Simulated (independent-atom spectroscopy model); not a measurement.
# Characterising KSbF6 on paper

Aim: from the formula and density of KSbF6, work out its core-loss edges, its electron mean free paths, its thin-foil X-ray spectrum and its fluorescence spectrum.

Program: independent-atom spectroscopy model, version 2. Model: independent atoms, textbook formulas over atomic cross sections; no chemical shifts or fine structure; level and line energies, yields and scattering factors come from tables. All values are calculated, but those marked as tabulated.

## Step 1: Composition and density

| Property | Result |
| --- | --- |
| formula | KSbF6 |
| density | 3.493 g/cm³ (from a DFT-relaxed cell) |
| molar mass | 274.85 g/mol |
| atoms per volume | 61.2 per nm³ |

```csv
element,atoms (%),mass (%)
K,12.5,14.2
Sb,12.5,44.3
F,75.0,41.5
```

## Step 2: Core-loss edges

Model: core-loss signal of a thin specimen = atoms x partial cross section (first Born, Dirac-Hartree-Slater continuum), each subshell from its own tabulated edge; single scattering, no white lines; K, p, d and f edges from 35 to 3200 eV, the lower partner alone where a pair is split widely.

Given to the script:

```json
{
  "elements": ["K", "Sb", "F"],
  "counts": [1, 1, 6],
  "density": 3.493,
  "beam_energy": 200,
  "collection_angle": 50,
  "window": 50
}
```

Units: density in g/cm³, beam_energy in keV, collection_angle in mrad, window in eV.

## Step 3: Inelastic and elastic paths

Model: electron mean free paths: inelastic by TPP-2M with the stated gap parameter, elastic and transport from Dirac partial-wave cross sections of free atoms, attenuation length as the inelastic path times 1 - 0.738 albedo.

Given to the script:

```json
{
  "elements": ["K", "Sb", "F"],
  "counts": [1, 1, 6],
  "density": 3.493,
  "electron_energy": [100.0, 404.0, 500.0, 1200.0, 1280.0, 2000.0, 8000.0, 10000.0],
  "valence_electrons": 48,
  "tpp_gap_parameter": 0.0
}
```

Units: density in g/cm³, electron_energy in eV, tpp_gap_parameter in eV.

## Step 4: Thin-foil X-ray spectrum

Model: thin-foil X-ray emission: photons = atoms x relativistic binary-encounter-Bethe cross section (averaged denominator) with Coster-Kronig feeding x tabulated yield and branching; no absorption or detector response; main K, L (from Ca) and M (from Gd) lines over 0.5 percent, close pairs merged.

Given to the script:

```json
{
  "elements": ["K", "Sb", "F"],
  "counts": [1, 1, 6],
  "density": 3.493,
  "beam_energy": 300.0,
  "range_end": 20
}
```

Units: density in g/cm³, beam_energy in keV, range_end in keV.

## Step 5: XRF spectrum

Model: primary fluorescence of a thick sample under monochromatic X-rays (Sherman equation, cascade cross sections of xraylib); no secondary enhancement or detector response; lines over 1 keV and 0.3 percent, close pairs merged; depth is the 1/e depth of the way in and out.

Given to the script:

```json
{
  "elements": ["K", "Sb", "F"],
  "counts": [1, 1, 6],
  "density": 3.493,
  "photon_energy": 20.216,
  "incidence_angle": 45,
  "take_off_angle": 45
}
```

Units: density in g/cm³, photon_energy in keV, incidence_angle in degrees, take_off_angle in degrees.

**Question.** What will these runs give? Wanted: strongest loss edge; free-electron plasmon energy; strongest thin-foil line; strongest fluorescence line; depth of that line.

**Answer**, as computed:

```
                    quantity                value
         strongest loss edge     Sb N23, 95.60 eV
   inelastic path at 1200 eV              2.48 nm
    attenuation length there              2.20 nm
free-electron plasmon energy              22.5 eV
    strongest thin-foil line  F Kα1+2, 0.6768 keV
 strongest fluorescence line  Sb Lα1+2, 3.604 keV
          depth of that line              7.14 μm
```

In the loss spectrum the strongest is Sb N23 at 95.60 eV; Sb gives 61 % of the summed signal with 12 % of the atoms. Three attenuation lengths at 1200 eV make 6.6 nm, the depth that gives 95 % of the signal at normal exit. Above that the inelastic path grows about as energy to the power 0.82. With the gap parameter at zero the paths are too short if the compound is an insulator. In the thin-foil spectrum the strongest is F Kα1+2 at 0.6768 keV; F gives 52 % of the summed signal with 75 % of the atoms. K Kβ1+3 and Sb Lα1+2 lie only 14 eV apart and may overlap. In the fluorescence the strongest is Sb Lα1+2 at 3.604 keV; Sb gives 77 % of the summed signal with 12 % of the atoms. F shows nothing within the model's range and threshold. K Kβ1+3 and Sb Lα1+2 lie only 14 eV apart and may overlap, as may others. Bonding is absent from the model, so shifts and fine structure near edges are missing.
